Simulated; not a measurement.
## Calculated field gradients at the nuclei for IF₇

The cell is a Materials Project structure (computed, not necessarily an observed phase).

```cif
data_IF7
_symmetry_space_group_name_H-M 'Aea2'
_symmetry_Int_Tables_number 41
_cell_length_a 9.7880
_cell_length_b 8.8369
_cell_length_c 6.8279
_cell_angle_alpha 90.000
_cell_angle_beta 90.000
_cell_angle_gamma 90.000
loop_
_atom_site_label
_atom_site_type_symbol
_atom_site_symmetry_multiplicity
_atom_site_Wyckoff_symbol
_atom_site_fract_x
_atom_site_fract_y
_atom_site_fract_z
I I 4 a 0.0000 0.0000 0.3660
F3 F 8 b 0.1606 0.8980 0.2819
F4 F 8 b 0.5837 0.0866 0.0912
F6 F 8 b 0.6046 0.3259 0.3644
F11 F 4 a 0.0000 0.0000 0.0872
```

One atom of each set is listed; the run and its k-mesh use a cell of 16 atoms with edges of 9.79, 5.58, 5.58 Å.

Method: Kohn–Sham DFT, r2SCAN, plane waves and PAW, scalar-relativistic, 500 eV cutoff, Γ-centred 2×4×4 k-points, Fermi–Dirac smearing 0.02 eV.

C_Q = eQV_zz/h, which is 24.18 MHz for Q = 1 b and V_zz = 10²¹ V/m²; η = (V_xx − V_yy)/V_zz.

¹²⁷I: I = 5/2, Q = -688.2 mb. Q values from Pyykkö, Mol. Phys. 116, 1328 (2018).

Question: What field gradients does the calculation give at each kind of site?

Answer: 

| site | atoms | first shell | V_zz (10²¹ V/m²) | η | C_Q (MHz) |
| --- | --- | --- | --- | --- | --- |
| I | 2 | 7 F at 1.85–1.90 Å | 7.16 | 0.02 | -119 |
| F3 | 4 | 1 I at 1.90 Å | 26.6 | 0.28 | – |
| F4 | 4 | 1 I at 1.90 Å | 26.6 | 0.27 | – |
| F6 | 4 | 1 I at 1.85 Å | 26.0 | 0.07 | – |
| F11 | 2 | 1 I at 1.90 Å | 26.6 | 0.29 | – |

At F3, F4, F6 and F11 V_zz points along its bond to I (within 1°) in each case.

F has no stable isotope with a ground-state quadrupole moment in the table, so no C_Q is given.

The largest force is 0.8 eV/Å, so the atoms aren't at the calculated equilibrium and relaxing them would move these values. Without spin–orbit coupling the gradients at and beside I can be off by some per cent, at some sites by more. With these PAW files V_zz is typically within 2 to 3 % of all-electron values, but misses above 10 % occur on I.

The run took 96 s of wall time (96 s of CPU time) and 1.1 GiB at its peak, on 1 thread of Arm Neoverse V1 (aarch64; 8 cores open to the job, memory cap 2.5 GiB, no GPU), a shared host with a load of 0.4 a core.
